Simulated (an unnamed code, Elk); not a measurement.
## Li2Se: functional and spin–orbit coupling in an all-electron code

```xyz
3
Lattice="0.0000 3.0025 3.0025 3.0025 0.0000 3.0025 3.0025 3.0025 0.0000" Properties=species:S:1:pos:R:3 pbc="T T T"
Li    1.5012    1.5012    1.5012
Li    4.5038    4.5038    4.5038
Se    0.0000    0.0000    0.0000
```

Atom numbers follow the list: Li1, Li2, Se3.

The cell is COD entry 1011373, as deposited and not checked against the literature; nothing was relaxed.

The calculation used Elk 11.2.3 with local patches, DFT, PBE, all-electron APW+lo, Dirac cores, scalar-relativistic bands.

The runs use a Γ-centred 8×8×8 k mesh, Fermi–Dirac smearing of 0.0136 eV, R·Kmax = 8 on the mean sphere radius, lmax = 10, no spin polarisation; the unnamed code's LAPW agrees with Elk's plain run of this crystal within 0.15 eV in the gap (where the two part, Elk's levels and gaps are left out).

Sphere radii are held at Li 1.80, Se 2.40 bohr in all runs.

```json
{"run": "base (PBE)", "gap on the k mesh (eV)": "2.99", "sphere charge Li1 (e)": "2.141", "sphere charge Se3 (e)": "32.607"}
{"run": "spin-orbit coupling on", "gap on the k mesh (eV)": "?", "sphere charge Li1 (e)": "2.141", "sphere charge Se3 (e)": "32.607"}
{"run": "TB-mBJ exchange potential", "gap on the k mesh (eV)": "?", "sphere charge Li1 (e)": "?", "sphere charge Se3 (e)": "32.714"}
```

Question: Fill in "gap on the k mesh (eV)" for the row "TB-mBJ exchange potential".

Answer: 4.13.

Question: Give the missing entry: row "TB-mBJ exchange potential", column "sphere charge Li1 (e)".

Answer: 2.115.

Question: What belongs in the row "spin-orbit coupling on", column "gap on the k mesh (eV)"?

Answer: 2.86.

TB-mBJ is a potential without an energy functional, made for band gaps.

Wall time with 3 atoms in the input: unnamed code, 9.6 s, on one thread (processor not recorded). Time covers all that its run computed. The unnamed code was a development build.
